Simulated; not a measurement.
**SrMg: a vibration from a frozen displacement**

Computed with DFT r2SCAN, scalar-relativistic, plane waves, PAW. The runs took a 500 eV cutoff, a Γ-centred 12×12×12 mesh and Gaussian smearing (0.15 eV). No spin polarisation. Energies are free energies at this smearing, counted from the undisturbed cell; pressure is positive in compression.

Reference structure (as given, not relaxed at this level; it stands at 6.6 GPa, and it needn't be the usual structure):

```
CELL_PARAMETERS angstrom
3.90000 0.00000 0.00000
0.00000 3.90000 0.00000
0.00000 0.00000 3.90000
ATOMIC_POSITIONS crystal
Sr 0.50000 0.50000 0.50000
Mg 0.00000 0.00000 0.00000
```

Every Mg atom is moved by x along the Cartesian unit vector (-0.577, -0.577, -0.577); the cell and all other atoms stay fixed. The cell's volume is 59.32 Å³; the moved atoms weigh 24.305 u together and the others 87.620 u. Some rows repeat others by symmetry and weren't run.

```csv
x (Å),ΔE (meV/cell),total force on the moved atoms along the move (eV/Å),pressure (GPa)
-0.3000,163.48,1.1144,7.3189
-0.2625,124.50,0.9651,7.1616
-0.2250,91.05,0.8198,7.0249
-0.1875,62.98,0.6778,6.9090
-0.1500,40.18,0.5388,6.8141
-0.1125,22.54,0.4020,6.7402
-0.0750,10.00,0.2671,6.6873
-0.0375,2.50,0.1332,6.6556
0.0000,0.00,0.0000,6.6451
0.0375,2.50,-0.1332,6.6556
0.0750,10.00,-0.2671,6.6873
0.1125,22.54,-0.4020,6.7402
0.1500,40.18,-0.5388,6.8141
0.1875,62.98,-0.6778,6.9090
0.2250,91.05,-0.8198,7.0249
0.2625,124.50,-0.9651,7.1616
0.3000,163.48,-1.1144,7.3189
```

**Question.** What frequency belongs to this motion?

**Answer.** The force constant is k = −dF/dx = 3.552 eV/Å², from the parabola through x = -0.0375, 0 and 0.0375. In every cell the moved atoms swing against the rest, so the mass is μ = m₁m₂/(m₁ + m₂) = 19.027 u, and ν̃ = 521.5 cm⁻¹ × √(|k|/μ) = 225 cm⁻¹, at this cell's pressure of 6.6 GPa. To first order in x, and within 1 %, the force on every atom lies along the move and, within each of the two groups, in proportion to the atom's mass, so this is itself a mode at the zone centre of this cell.

**Question.** How far does the harmonic law reach?

**Answer.** At x = -0.300 Å, kx²/2 = 159.83 meV against the computed 163.48 meV (+2.3 %): the well is still close to harmonic there.

**Question.** The pressure changes with x². What does that say about the frequency under compression?

**Answer.** With E = k(V)x²/2, k ∝ V^(−2γ) and x scaling with the cell as V^(1/3), P − P0 = −∂E/∂V = (2γ − 2/3) ΔE/V. At x = 0.0750 Å, V(P − P0) = 59.32 × 0.04227 / 160.2 eV = 15.65 meV and ΔE = 10.00 meV, so γ = 1/3 + V(P − P0)/(2ΔE) = 1.12. This is the Grüneisen parameter of the motion under uniform scaling of the cell: shrinking the cell evenly by 1 % in volume raises the frequency by about 1.12 %.

In a metal these slopes depend on the k mesh and the smearing.

Time and hardware: 9 of the runs behind this (r2SCAN single point; inputs of 2 atoms) took 14 to 58 s of wall time each (median 57 s), on one thread of Arm Neoverse N1 or Arm Neoverse V1. Launch command: `dft run input.yaml --threads 1 --pin off --max-ram 2560MiB --backend cpu --events-out ev --progress --plain --runs-dir out`. The hosts were shared with other jobs. The program was a development build.
